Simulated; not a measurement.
# BaAg2S2: from bands to localised orbitals, part 4 of 4

Where do the localised orbitals of BaAg2S2 sit, how far are they spread, and how do the settings change that? Plan: PBE, anion s p, 6×6×2; PBE, anion s p, 6×6×4; PBE, anion p, 6×6×2; PBE, metal d and anion p, 6×6×2; PBE, metal d, 6×6×2; r2SCAN, anion s p, 6×6×2; r2SCAN, anion p, 6×6×2; r2SCAN, metal d, 6×6×2 (level, trial orbitals, Wannier mesh).

Plane waves, PAW; no spin-orbit coupling unless a run is so named. The steps go on from the part before.

### 9 r2SCAN, metal d, 6×6×2

The input, input.yaml:

```yaml
crystal:
  lattice:
    - [4.3843935298, 0.0, 0.0]
    - [-2.1921967649, 3.796996177, 0.0]
    - [0.0, 0.0, 7.242821114]
  atoms:
    - { symbol: Ba, position: [0.0, 0.0, 0.0] }
    - { symbol: Ag, position: [0.3333333333, 0.6666666667, 0.6239845288] }
    - { symbol: Ag, position: [0.6666666667, 0.3333333333, 0.3760154712] }
    - { symbol: S, position: [0.3333333333, 0.6666666667, 0.2561298344] }
    - { symbol: S, position: [0.6666666667, 0.3333333333, 0.7438701656] }
kpoints:
  mp_grid: { grid: [6, 6, 4] }
  band_path:
    path:
      - [[0.0, 0.0, 0.0], [0.5, 6.163679369058e-17, -1.928475432235e-34], [0.3333333333333, 0.3333333333333, -5.000973819768e-34], [0.0, 0.0, 0.0], [3.305123915241e-51, 1.262513034902e-50, 0.5], [0.5, 6.163679369058e-17, 0.5], [0.3333333333333, 0.3333333333333, 0.5], [3.305123915241e-51, 1.262513034902e-50, 0.5]]
      - [[0.5, 6.163679369058e-17, 0.5], [0.5, 6.163679369058e-17, -1.928475432235e-34]]
      - [[0.3333333333333, 0.3333333333333, 0.5], [0.3333333333333, 0.3333333333333, -5.000973819768e-34]]
    npoints: 10
hamiltonian:
  xc: r2scan
scf:
  occupations: { method: fixed }
  n_extra_bands: 6
output:
  forces: false
  stress: false
  eigenvalues: true
  wannier:
    kmesh: [6, 6, 2]
    projections: [{ species: Ag, l: d, shell: 4 }]
    minimise: true
    write_hr: true
    conv_tol: 1.0e-08
    max_iter: 3000
```

Launch:

```
dft run input.yaml --threads 2 --pin off --max-ram 29491MiB --backend cpu --events-out ev --progress --plain --runs-dir out
```

The log of the run:

```text
scf.n_extra_bands = 6 over 30 filled bands (N_el = 60.0): the run solves 36 bands
Engine: dft, x86_64-unknown-linux-gnu
Pseudopotentials: kind: paw
Pseudopotential: Ba, paw, valence charge 10, recommended cutoff 500 eV (meta_gga), Ba.paw
Pseudopotential: Ag, paw, valence charge 19, recommended cutoff 500 eV (meta_gga), Ag.paw
Pseudopotential: S, paw, valence charge 6, recommended cutoff 500 eV (meta_gga), S.paw
Functional definition: r2SCAN
  parameter k0 = 0.174
  parameter k1 = 0.065
  parameter a1 = 4.9479
  exchange = r2scan_x(k0 = k0, k1 = k1, a1 = a1)
  correlation = r2scan_c
Crystal: 5 atoms, lattice volume = 120.575 Å³
Basis set: ecut = 500 eV, 3021 PW (Γ), exchange–correlation on 128×128×216 points (64 copies of the dense FFT grid, shifted against one another)
Bands: 36, of which v1, the nominal top of the filled ones, is band 30 counted from 1 (29 counted from 0)
Symmetry: 12 space group operations
Space group: P-3m1 (ITA 164), of the structure as read, at distance tolerance 4.9e-5 Å
k-points: 24 of 144
Non-local potential: Ba, projectors of the file, l = 0: 3, l = 1: 2, l = 2: 2, l = 3: 2
Non-local potential: Ag, projectors of the file, l = 0: 3, l = 1: 2, l = 2: 2, l = 3: 1
Non-local potential: S, projectors of the file, l = 0: 2, l = 1: 2, l = 2: 2
PAW form: soft (Blöchl's): semilocal exchange-correlation on the pseudo side does not see the compensation charge
PAW frozen core: Ba, regenerated for the run's functional (the file was generated under x = pbe(κ = 0.804, μ = 0.2195149727645171), c = pbe(β = 0.06672455060314922))
PAW frozen core: Ag, regenerated for the run's functional (the file was generated under x = pbe(κ = 0.804, μ = 0.2195149727645171), c = pbe(β = 0.06672455060314922))
PAW frozen core: S, regenerated for the run's functional (the file was generated under x = pbe(κ = 0.804, μ = 0.2195149727645171), c = pbe(β = 0.06672455060314922))
PAW one-centre angular grid: Ba, 302 points (default); XC on 160 Gauss nodes
PAW one-centre angular grid: Ag, 590 points (default); XC on 160 Gauss nodes
PAW one-centre angular grid: S, 302 points (default); XC on 160 Gauss nodes
Initial density: superposition of atomic densities (neutral atoms: chi_scale 0, normalization atom), corrected by the library's trained network
Initial wavefunctions: pseudopotential atomic-orbital guess
Functional: x = r2scan, c = r2scan; τ floored in thin density (d = 2e-4 eV/Å³)
SCF iter   1: F=—  HF=-22989.192259 eV  |F-HF|=—  |Δ(HF+E_count)|=         —  Δρ=7.98e-3  dr2=9.46e-2  dr2_τ=1.37e-2  ethr=1.77e-3  ⟨swp⟩=4.5  Hψ=3113  notcnv=0  defer=91
preconditioner: auto → Resta (q_TF=auto, 2.429 Å⁻¹)  ε∞=6.0  [insulator: Δε(μ)=1.412 eV  Ē_g=9.779 eV  n_scr=34 (ndim 8)  ℏωp=21.9 eV  f_vac=0.031  ε∞_Penn≈6.0]
SCF iter   2: F=—  HF=-22989.242488 eV  |F-HF|=—  |Δ(HF+E_count)|=   5.02e-2  Δρ=3.75e-3  dr2=1.11e-2  dr2_τ=1.78e-3  ethr=1.58e-4  ⟨swp⟩=3.0  Hψ=1619  notcnv=0  defer=96
SCF iter   3: F=—  HF=-22989.242073 eV  |F-HF|=—  |Δ(HF+E_count)|=   4.15e-4  Δρ=1.57e-3  dr2=2.44e-3  dr2_τ=1.17e-4  ethr=1.85e-5  ⟨swp⟩=2.9  Hψ=1382  notcnv=0  defer=96
SCF iter   4: F=—  HF=-22989.241944 eV  |F-HF|=—  |Δ(HF+E_count)|=   1.29e-4  Δρ=2.77e-4  dr2=8.28e-5  dr2_τ=5.57e-6  ethr=4.07e-6  ⟨swp⟩=2.8  Hψ=1445  notcnv=0  defer=96
SCF iter   5: F=—  HF=-22989.241976 eV  |F-HF|=—  |Δ(HF+E_count)|=   3.18e-5  Δρ=6.00e-5  dr2=6.17e-6  dr2_τ=3.66e-7  ethr=1.38e-7  ⟨swp⟩=2.0  Hψ=1519  notcnv=0  defer=96
SCF iter   6: F=—  HF=-22989.241978 eV  |F-HF|=—  |Δ(HF+E_count)|=   1.60e-6  Δρ=1.37e-5  dr2=3.08e-7  dr2_τ=2.27e-8  ethr=1.03e-8  ⟨swp⟩=2.0  Hψ=1338  notcnv=0  defer=96
SCF iter   7: F=-22989.241978 eV  HF=-22989.241978 eV  |F-HF|=7.35e-9  |Δ(HF+E_count)|=   1.53e-7  Δρ=3.64e-6  dr2=2.36e-8  dr2_τ=1.42e-9  ethr=1.67e-10  ⟨swp⟩=10.1  Hψ=4311  notcnv=0
SCF 1 converged in 7 iterations: F = -22989.241978 eV  dr2 = 2.36e-8
NSCF: frozen V_eff on 93 k-points
NSCF: frozen V_eff on 17 k-points
the Wannier pass solved 17 of the 72 points of its mesh, and has the states at the others by symmetry: states obtained by the crystal's operations at points that were solved too leave a residual of 3.21e-13 eV (read by the count's bands and the next), within 6.67e-6 eV
SCF converged after 7 iterations
Free energy (F): -22989.241978 eV
Harris-Foulkes:  -22989.241978 eV  (|F-HF|=7.35e-9)
Internal energy: -22989.241978 eV  (E = F + TS)
E sigma→0 (E₀):  -22989.241978 eV
Fermi energy:    8.934855 eV
--- Per-component energies (eV) ---
  E_band       = -775.959796
  E_kinetic    = 1439.774806
  E_local      = -7755.439203  (includes V_loc(G=0)·N_el)
  E_nonlocal   = 279.101288
  E_hartree    = 3486.835529
  E_xc         = -696.856714
  E_vxc        = -861.127333  (∫ρ·V_xc dr)
  E_paw        = -14319.114078  (= ΣΔE_a)
  E_vpaw       = -905.563589  (= ΣTr[D̂ρ^β])
  E_aug_tail   = 0.000130  (compensation charges beyond the density's cutoff)
  E_vtau       = 53.625035  (kinetic-family band-sum trace: ∫τ·v_τ [+ j·A + Jᵃ·Aᵃ] dr)
  E_ewald      = -5422.375996
  E_core_change = -1.167739  (= ΣΔE_core)
  E_smearing   = -0.000000  (= −TS)
  E_closure    = 0.000000  (closes the sum)
  Σ components = -22989.241978   (vs F -22989.241978, Δ=0.00e0)
--- Band table (eV; the first three rows and the last of 24) ---
  k-point 0: bands = ["-84.1394", "-84.1365", "-46.8226", "-46.8075", "-46.7851", "-46.7851", "-46.7697", "-46.7697", "-18.6453", "-4.5873", "-3.7004", "-3.3398", "-3.3398", "-2.1985", "4.4849", "4.4849", "4.7129", "4.7286", "4.7286", "4.8933", "5.4234", "5.4234", "5.9776", "6.2325", "6.2325", "8.1579", "8.1579", "8.7900", "8.9349", "8.9349", "10.3084", "12.0646", "12.6034", "13.2545", "13.2545", "14.1218"]
  k-point 1: bands = ["-84.1394", "-84.1365", "-46.8226", "-46.8075", "-46.7851", "-46.7851", "-46.7697", "-46.7697", "-18.6453", "-4.6430", "-3.5902", "-3.3399", "-3.3399", "-2.2528", "4.3938", "4.4332", "4.4332", "4.7844", "4.7844", "5.2743", "5.4494", "5.4494", "5.9602", "6.2125", "6.2125", "8.2264", "8.2264", "8.5063", "8.7950", "8.7950", "10.8949", "11.8673", "12.7983", "13.2533", "13.2533", "14.3981"]
  k-point 2: bands = ["-84.1394", "-84.1365", "-46.8226", "-46.8075", "-46.7851", "-46.7851", "-46.7697", "-46.7697", "-18.6452", "-4.6905", "-3.4810", "-3.3399", "-3.3399", "-2.3143", "4.2452", "4.3944", "4.3944", "4.8279", "4.8279", "5.4757", "5.4757", "5.4852", "5.9474", "6.1920", "6.1920", "8.3019", "8.3526", "8.3526", "8.6006", "8.6006", "11.5036", "11.7175", "13.0644", "13.2234", "13.2234", "14.0598"]
  k-point 23: bands = ["-84.1380", "-84.1380", "-46.8176", "-46.8176", "-46.7876", "-46.7752", "-46.7752", "-46.7678", "-18.5928", "-4.2946", "-4.2946", "-3.5409", "-2.7175", "-2.7175", "4.7442", "4.8348", "4.8348", "5.0881", "5.0881", "5.2438", "5.3742", "6.0319", "6.0513", "6.0513", "6.2621", "6.2621", "6.4955", "7.6711", "7.6711", "8.0432", "12.9588", "12.9588", "13.9818", "13.9818", "13.9837", "14.4214"]
Wannier search: line search 1 of at most 3000: gauge-dependent spread (as the search counts it) 0.5782852 Å², largest recent change 5.5e-2 Å² and fall left 6.7e-5 Å² against conv_tol 1.0e-8 Å², 0 stops escaped
WARN: <dir> 52 periodic images of 48 elements of H(R) lie 4.88e-4 to 1.95e-3 Å beyond their element's nearest image, near the 9.77e-4 Å window within which an element is shared among its images; whether they share it moves the interpolated H(k) by 8.5e-3 eV (Frobenius norm, root mean square over the Brillouin zone); at the model's own mesh points H(k) does not change
```

Wall time 17 s (2 threads of AMD EPYC 7R13 (Zen 3), shared host); peak memory 0.68 GiB.

wannier.win names the bands that the functions span: combinations of 15-30 (counted from 1; 30 are filled). Combinations are drawn from entangled bands, so such a model needn't follow any one band.

The head of wannier.spreads.toml:

```toml
omega_i_ang2 = 16.2196980757815
omega_d_ang2 = 0.03128538569697276
omega_od_ang2 = 0.49633022969351265
omega_total_ang2 = 16.747313691171986
least_projectability = 0.7998288296989381
b_vectors_match_mmn = true
n_iter = 60
converged = true
rejected_fitted_steps = 1
```

The functions (centres in Å, on-site energies from the top of the filled bands):

```tsv
n	x	y	z	spread (Å²)	on-site (eV)	nearest atoms	distance (Å)
1	0.033	2.513	4.409	1.663	-3.590	Ag2	0.12
2	-0.004	2.534	4.519	1.499	-3.359	Ag2	0.00
3	0.004	2.529	4.519	1.495	-3.359	Ag2	0.00
4	0.055	2.666	4.608	1.858	-3.571	Ag2	0.17
5	-0.090	2.416	4.608	1.858	-3.571	Ag2	0.17
6	2.225	1.284	2.834	1.663	-3.590	Ag3	0.12
7	2.188	1.263	2.724	1.499	-3.359	Ag3	0.00
8	2.196	1.269	2.724	1.495	-3.359	Ag3	0.00
9	2.247	1.131	2.635	1.858	-3.571	Ag3	0.17
10	2.103	1.381	2.635	1.858	-3.571	Ag3	0.17
```

Along the path each interpolated band stays within 0.14, 0.16, 0.17, 0.12, 0.14, 0.31, 0.31, 0.12, 0.12, 0.08 eV of the nearest computed level, from the lowest band up.

### 10 Comparison

```tsv
run	functions	total spread (Å²)	invariant part (Å²)	mean spread (Å²)	largest miss of a band (eV)	time
PBE, anion s p, 6×6×2	8	27.602	25.737	3.450	0.52	9.6 s
PBE, anion s p, 6×6×4	8	30.155	28.205	3.769	0.51	11 s
PBE, anion p, 6×6×2	6	26.862	26.161	4.477	0.42	9 s
PBE, metal d and anion p, 6×6×2	16	23.603	22.614	1.475	0.06	9.9 s
PBE, metal d, 6×6×2	10	16.888	16.358	1.689	0.32	9.8 s
r2SCAN, anion s p, 6×6×2	8	26.783	24.922	3.348	0.54	16 s
r2SCAN, anion p, 6×6×2	6	26.319	25.629	4.387	0.40	16 s
r2SCAN, metal d, 6×6×2	10	16.747	16.220	1.675	0.31	17 s
```

### 11 Outcome

The summary covers parts 1 to 4.

```
                                     quantity                                 value
          total spread, PBE, anion s p, 6×6×2             27.60 Å² over 8 functions
          total spread, PBE, anion s p, 6×6×4             30.15 Å² over 8 functions
            total spread, PBE, anion p, 6×6×2             26.86 Å² over 6 functions
total spread, PBE, metal d and anion p, 6×6×2            23.60 Å² over 16 functions
            total spread, PBE, metal d, 6×6×2            16.89 Å² over 10 functions
       total spread, r2SCAN, anion s p, 6×6×2             26.78 Å² over 8 functions
         total spread, r2SCAN, anion p, 6×6×2             26.32 Å² over 6 functions
         total spread, r2SCAN, metal d, 6×6×2            16.75 Å² over 10 functions
                     centres of the first set  0.46 to 0.70 Å from the nearest atom
```

With PBE, anion s p, 6×6×2 the 8 functions move off the atoms, with a mean spread of 3.45 Å²; 93 % of the total is gauge invariant. On one set and mesh the functional gives 27.60 (PBE), 26.78 (r2SCAN) Å².
